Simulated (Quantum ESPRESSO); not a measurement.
# AlAu (Pm-3m) in Quantum ESPRESSO: further runs, part 3 of 3

Quantum ESPRESSO 7.5. Earlier steps stand in the parts before.

### Step 4. Hubbard U by linear response, PBEsol+U

File pw.in:

```
&CONTROL
  calculation = 'scf'
  prefix = 'pwscf'
  outdir = './tmp'
  pseudo_dir = './pseudo'
  tprnfor = .true.
  tstress = .true.
  disk_io = 'low'
/
&SYSTEM
  ibrav = 0
  nat = 2
  ntyp = 2
  ecutwfc = 45
  ecutrho = 360
  nbnd = 16
  occupations = 'smearing'
  smearing = 'mv'
  degauss = 0.01469973
/
&ELECTRONS
  conv_thr = 4d-10
  electron_maxstep = 120
  mixing_beta = 0.3
/
ATOMIC_SPECIES
Au   196.9666 au_pbesol_v1.uspp.F.UPF
Al    26.9815 al_pbesol_v1.uspp.F.UPF
CELL_PARAMETERS bohr
   6.0923674217    0.0000000000    0.0000000000
   0.0000000000    6.0923674217    0.0000000000
   0.0000000000    0.0000000000    6.0923674217
ATOMIC_POSITIONS bohr
Au     3.0461837108    3.0461837108    3.0461837108
Al     0.0000000000    0.0000000000    0.0000000000
K_POINTS automatic
6 6 6 0 0 0
HUBBARD {ortho-atomic}
U Au-5d 0.0001
```

File scf2.in:

```
&CONTROL
  calculation = 'scf'
  prefix = 'pwscf'
  outdir = './tmp'
  pseudo_dir = './pseudo'
  tprnfor = .true.
  tstress = .true.
  disk_io = 'low'
/
&SYSTEM
  ibrav = 0
  nat = 2
  ntyp = 2
  ecutwfc = 45
  ecutrho = 360
  nbnd = 16
  occupations = 'smearing'
  smearing = 'mv'
  degauss = 0.01469973
/
&ELECTRONS
  conv_thr = 1d-13
  electron_maxstep = 120
  mixing_beta = 0.3
  startingpot = 'file'
  startingwfc = 'file'
/
ATOMIC_SPECIES
Au   196.9666 au_pbesol_v1.uspp.F.UPF
Al    26.9815 al_pbesol_v1.uspp.F.UPF
CELL_PARAMETERS bohr
   6.0923674217    0.0000000000    0.0000000000
   0.0000000000    6.0923674217    0.0000000000
   0.0000000000    0.0000000000    6.0923674217
ATOMIC_POSITIONS bohr
Au     3.0461837108    3.0461837108    3.0461837108
Al     0.0000000000    0.0000000000    0.0000000000
K_POINTS automatic
6 6 6 0 0 0
HUBBARD {ortho-atomic}
U Au-5d 0.0001
```

File hp.in:

```
&INPUTHP
  prefix = 'pwscf'
  outdir = './tmp'
  nq1 = 3
  nq2 = 3
  nq3 = 3
  conv_thr_chi = 1d-06
  niter_max = 80
  iverbosity = 1
  alpha_mix(1) = 0.15
/
```

Potentials or basis: GBRV 1.5 PBEsol.

Run with:

```bash
$ OMP_NUM_THREADS=1 pw.x -in pw.in > pw.out
$ OMP_NUM_THREADS=1 pw.x -in scf2.in > scf2.out
$ OMP_NUM_THREADS=1 hp.x -in hp.in > hp.out
```

pw.out:

```text
This program is part of the open-source Quantum ESPRESSO suite
     for quantum simulation of materials; please cite
[... 9 lines left out ...]
     --------------------
     sticks:   dense  smooth     PW     G-vecs:    dense   smooth      PW
     Sum        1069     529    177                26001     9171    1743

     Using Slab Decomposition

     bravais-lattice index     =            0
     lattice parameter (alat)  =       6.0924  a.u.
     unit-cell volume          =     226.1300 (a.u.)^3
     number of atoms/cell      =            2
     number of atomic types    =            2
     number of electrons       =        14.00
     number of Kohn-Sham states=           16
     kinetic-energy cutoff     =      45.0000  Ry
     charge density cutoff     =     360.0000  Ry
     scf convergence threshold =      4.0E-10
     mixing beta               =       0.3000
     number of iterations used =            8  plain     mixing
     Exchange-correlation= SLA  PW   PSX  PSC
                           (   1   4  10   8   0   0   0)
     Hubbard projectors: ortho-atomic
     Hubbard parameters of DFT+U (Dudarev formulation) in eV:
     U(Au-5d) =  0.0001

     Internal variables: lda_plus_u =T, lda_plus_u_kind = 0

     Internal variables: orbital_resolved =F, hub_pot_fix =F, apply_U = F

     celldm(1)=   6.092367  celldm(2)=   0.000000  celldm(3)=   0.000000
     celldm(4)=   0.000000  celldm(5)=   0.000000  celldm(6)=   0.000000

     crystal axes: (cart. coord. in units of alat)
[... 164 lines left out ...]
     Davidson diagonalization with overlap
     ethr =  5.46E-07,  avg # of iterations =  2.0
[... 32 lines left out ...]
     iteration # 11     ecut=    45.00 Ry     beta= 0.30
     Davidson diagonalization with overlap
     ethr =  4.12E-11,  avg # of iterations =  2.1

     End of self-consistent calculation

     =================== HUBBARD OCCUPATIONS ===================
     ------------------------ ATOM    1 ------------------------
     Tr[ns(  1)] =   9.55846
     eigenvalues:
       0.941  0.941  0.941  0.977  0.977
     eigenvectors (columns):
       0.000 -0.000  0.000  0.093  0.996
       0.238  0.223  0.945 -0.000 -0.000
       0.676  0.661 -0.326 -0.000 -0.000
      -0.000  0.000 -0.000 -0.996  0.093
      -0.698  0.717  0.007  0.000  0.000
     occupation matrix ns (before diag.):
       0.977 -0.000 -0.000  0.000  0.000
      -0.000  0.941 -0.000  0.000  0.000
      -0.000 -0.000  0.941  0.000  0.000
       0.000  0.000  0.000  0.977 -0.000
[... 96 lines left out ...]
     5.1328   5.6791   5.6791   7.8943   8.6646  11.9928  12.0034  12.0034
    12.4482  16.5245  17.8336  17.8664  17.8664  30.5493  31.9930  31.9931

          k =-0.5000-0.5000-0.5000 (  1088 PWs)   bands (ev):

     5.3976   5.3976   5.3976   8.6761   8.6761  12.0511  13.4447  13.4447
    13.4447  14.6442  16.0700  16.0700  16.0700  32.0077  32.0077  32.0077

     the Fermi energy is    12.5273 ev

!    total energy              =    -121.45588684 Ry
     estimated scf accuracy    <          2.1E-11 Ry
     smearing contrib. (-TS)   =      -0.00035706 Ry
     internal energy E=F+TS    =    -121.45552978 Ry

     The total energy is F=E-TS. E is the sum of the following terms:
     one-electron contribution =      -0.08036023 Ry
     hartree contribution      =      14.03353716 Ry
     xc contribution           =     -66.17840464 Ry
     ewald contribution        =     -69.23030362 Ry
     Hubbard energy            =       0.00000154 Ry

     convergence has been achieved in  11 iterations

     Forces acting on atoms (cartesian axes, Ry/au):

     atom    1 type  1   force =     0.00000000    0.00000000    0.00000000
     atom    2 type  2   force =     0.00000000    0.00000000    0.00000000

     Total force =     0.000000     Total SCF correction =     0.000000

     Computing stress (Cartesian axis) and pressure

          total   stress  (Ry/bohr**3)                   (kbar)     P=      -55.54
  -0.00037756   0.00000000   0.00000000          -55.54        0.00        0.00
   0.00000000  -0.00037756   0.00000000            0.00      -55.54        0.00
   0.00000000   0.00000000  -0.00037756            0.00        0.00      -55.54

=------------------------------------------------------------------------------=
   JOB DONE.
=------------------------------------------------------------------------------=
```

scf2.out:

```text
This program is part of the open-source Quantum ESPRESSO suite
     for quantum simulation of materials; please cite
[... 9 lines left out ...]
     --------------------
     sticks:   dense  smooth     PW     G-vecs:    dense   smooth      PW
     Sum        1069     529    177                26001     9171    1743
[... 333 lines left out ...]
  -0.00037767   0.00000000   0.00000000          -55.56        0.00        0.00
   0.00000000  -0.00037767   0.00000000            0.00      -55.56        0.00
   0.00000000   0.00000000  -0.00037767            0.00        0.00      -55.56

=------------------------------------------------------------------------------=
   JOB DONE.
=------------------------------------------------------------------------------=
```

Wall time 3.5 min (1 thread of Arm Neoverse V1, shared host); peak memory 0.21 GiB.

Results:

| Quantity | Value |
| --- | --- |
| Free energy | -1652.4915 eV |
| Pressure | -5.6 GPa |
| Band gap on the k mesh | none (metal or under the smearing width) |
| Hubbard U from linear response | 8.33 eV |

Levels at points of the mesh, in eV from the Fermi level:
| k point | band 4 | band 5 | band 6 | band 7 | band 8 | band 9 | band 10 | band 11 |
| --- | --- | --- | --- | --- | --- | --- | --- | --- |
| (0.00, 0.00, 0.00) | -4.72 | -4.72 | -4.72 | 2.80 | 2.80 | 2.80 | 6.54 | 7.39 |
| (0.00, 0.00, -0.50) | -5.60 | -5.60 | -4.61 | -3.32 | 5.77 | 7.26 | 7.26 | 7.84 |
| (0.00, -0.50, -0.50) | -5.38 | -3.90 | -3.50 | -3.50 | -1.28 | 0.66 | 7.09 | 10.75 |
| (-0.50, -0.50, -0.50) | -3.85 | -3.85 | -0.48 | 0.92 | 0.92 | 0.92 | 2.12 | 3.54 |

Eigenvalues of the final occupation matrices:
```tsv
site	spin	trace	eigenvalues
Au 1 5d	each	4.78	0.94 0.94 0.94 0.98 0.98
```

Hubbard U from linear response:
```
site  manifold  U (eV)
   1     Au-5d    8.33
```
On the first site the bare response is -0.106 and the screened one -0.056 eV⁻¹.

Caveat: the k mesh is coarse; U without spin polarisation on a metal has little footing; the U is typed as a test and isn't derived for this compound. The run has no spin-orbit coupling, so splittings on Au are missing.

### Step 5. Hubbard U by linear response, PBEsol+U

pw.in, as its differences from that of step 4:

```diff
@@ -38,2 +38,2 @@
 HUBBARD {ortho-atomic}
-U Au-5d 0.0001
+U Au-5d 2.0
```

scf2.in, as its differences from that of step 4:

```diff
@@ -40,2 +40,2 @@
 HUBBARD {ortho-atomic}
-U Au-5d 0.0001
+U Au-5d 2.0
```

hp.in is that of step 4.

Potentials or basis: GBRV 1.5 PBEsol.

Run with:

```bash
$ OMP_NUM_THREADS=1 pw.x -in pw.in > pw.out
$ OMP_NUM_THREADS=1 pw.x -in scf2.in > scf2.out
$ OMP_NUM_THREADS=1 hp.x -in hp.in > hp.out
```

pw.out:

```text
This program is part of the open-source Quantum ESPRESSO suite
     for quantum simulation of materials; please cite
[... 9 lines left out ...]
     --------------------
     sticks:   dense  smooth     PW     G-vecs:    dense   smooth      PW
     Sum        1069     529    177                26001     9171    1743

     Using Slab Decomposition

     bravais-lattice index     =            0
     lattice parameter (alat)  =       6.0924  a.u.
     unit-cell volume          =     226.1300 (a.u.)^3
     number of atoms/cell      =            2
     number of atomic types    =            2
     number of electrons       =        14.00
     number of Kohn-Sham states=           16
     kinetic-energy cutoff     =      45.0000  Ry
     charge density cutoff     =     360.0000  Ry
     scf convergence threshold =      4.0E-10
     mixing beta               =       0.3000
     number of iterations used =            8  plain     mixing
     Exchange-correlation= SLA  PW   PSX  PSC
[... 232 lines left out ...]
       0.000  0.000  0.000  0.980 -0.000
[... 96 lines left out ...]
     4.5355   5.0724   5.0724   7.1934   7.9212  11.9538  11.9538  12.0003
    12.3566  16.4451  17.8317  17.8317  17.8933  30.4928  32.2615  32.2616

          k =-0.5000-0.5000-0.5000 (  1088 PWs)   bands (ev):

     4.7834   4.7834   4.7834   7.9329   7.9329  11.9963  13.4677  13.4677
    13.4677  14.7320  15.9713  15.9713  15.9713  32.2791  32.2791  32.2791

     the Fermi energy is    12.4441 ev

!    total energy              =    -121.42662041 Ry
     estimated scf accuracy    <          7.0E-12 Ry
     smearing contrib. (-TS)   =      -0.00028369 Ry
     internal energy E=F+TS    =    -121.42633672 Ry

     The total energy is F=E-TS. E is the sum of the following terms:
     one-electron contribution =      -0.17864760 Ry
     hartree contribution      =      14.16853799 Ry
     xc contribution           =     -66.21372501 Ry
     ewald contribution        =     -69.23030362 Ry
     Hubbard energy            =       0.02780150 Ry

     convergence has been achieved in  11 iterations

     Forces acting on atoms (cartesian axes, Ry/au):

     atom    1 type  1   force =     0.00000000    0.00000000    0.00000000
     atom    2 type  2   force =     0.00000000    0.00000000    0.00000000

     Total force =     0.000000     Total SCF correction =     0.000000

     Computing stress (Cartesian axis) and pressure

          total   stress  (Ry/bohr**3)                   (kbar)     P=      -45.82
  -0.00031148   0.00000000   0.00000000          -45.82        0.00        0.00
   0.00000000  -0.00031148   0.00000000            0.00      -45.82        0.00
   0.00000000   0.00000000  -0.00031148            0.00        0.00      -45.82

=------------------------------------------------------------------------------=
   JOB DONE.
=------------------------------------------------------------------------------=
```

hp.out:

```text
This program is part of the open-source Quantum ESPRESSO suite
     for quantum simulation of materials; please cite
         "P. Giannozzi et al., J. Phys.:Condens. Matter 21 395502 (2009);
         "P. Giannozzi et al., J. Phys.:Condens. Matter 29 465901 (2017);
         "P. Giannozzi et al., J. Chem. Phys. 152 154105 (2020);
     in publications or presentations arising from this work. More details at
[... 780 lines left out ...]

     Post-processing calculation of Hubbard parameters ...

     PRINTING TIMING FROM PWSCF ROUTINES:

     PRINTING TIMING FROM HP ROUTINES:

     PRINTING TIMING FROM LR MODULE:

     USPP ROUTINES:

=------------------------------------------------------------------------------=
   JOB DONE.
=------------------------------------------------------------------------------=
```

Wall time 3.5 min (1 thread of Arm Neoverse V1, shared host); peak memory 0.21 GiB.

What came out:

| Quantity | Value |
| --- | --- |
| Free energy | -1652.0933 eV |
| Pressure | -4.6 GPa |
| Band gap on the k mesh | none (metal or under the smearing width) |
| Hubbard U from linear response | 8.96 eV |

Levels at points of the mesh, in eV from the Fermi level:
```csv
k point,band 4,band 5,band 6,band 7,band 8,band 9,band 10,band 11
"(0.00, 0.00, 0.00)",-5.32,-5.32,-5.32,2.87,2.87,2.87,6.64,7.48
"(0.00, 0.00, -0.50)",-6.19,-6.19,-5.21,-3.76,5.82,7.36,7.36,7.87
"(0.00, -0.50, -0.50)",-6.00,-4.56,-3.42,-3.42,-1.25,0.60,7.13,10.84
"(-0.50, -0.50, -0.50)",-4.51,-4.51,-0.45,1.02,1.02,1.02,2.29,3.53
```

Eigenvalues of the final occupation matrices:
| site | spin | trace | eigenvalues |
| --- | --- | --- | --- |
| Au 1 5d | each | 4.80 | 0.95 0.95 0.95 0.98 0.98 |

Hubbard U from linear response:
| site | manifold | U (eV) |
| --- | --- | --- |
| 1 | Au-5d | 8.96 |
On the first site the bare response is -0.087 and the screened one -0.049 eV⁻¹.

Caveat: the k mesh is coarse; U without spin polarisation on a metal has little footing; the U is typed as a test and isn't derived for this compound. The run has no spin-orbit coupling, so splittings on Au are missing.

### Step 6. Overview

| task | level | U | cell | k mesh | mixing beta | start of the occupations | hubbard projectors | q mesh | gap on the mesh (eV) | pressure (GPa) |
| --- | --- | --- | --- | --- | --- | --- | --- | --- | --- | --- |
| phonons | PBEsol | - | relaxed to 10 GPa | 8 × 8 × 8 | 0.5 | - | - | - | none | 10.0 |
| phonons | PBEsol | - | relaxed to 15 GPa | 8 × 8 × 8 | 0.5 | - | - | - | none | 15.0 |
| Hubbard U by linear response | PBEsol+U | Au d U = 0.0001 eV | as given | 6 × 6 × 6 | 0.3 | default | ortho-atomic | 3 × 3 × 3 | none | -5.6 |
| Hubbard U by linear response | PBEsol+U | Au d U = 2.0 eV | as given | 6 × 6 × 6 | 0.3 | default | ortho-atomic | 3 × 3 × 3 | none | -4.6 |

Alike in all rows: potentials or basis GBRV 1.5 PBEsol; no spin polarisation; cutoff (eV) 612; smearing cold 0.2 eV.

Caveats: the mesh is thin for the phonons of a metal (some runs); the cell is more than 3 GPa from zero pressure, which shifts response properties (some runs); U without spin polarisation on a metal has little footing (some runs); the U is typed as a test and isn't derived for this compound (some runs).

Absolute energies hang on the potentials; compare differences alone.
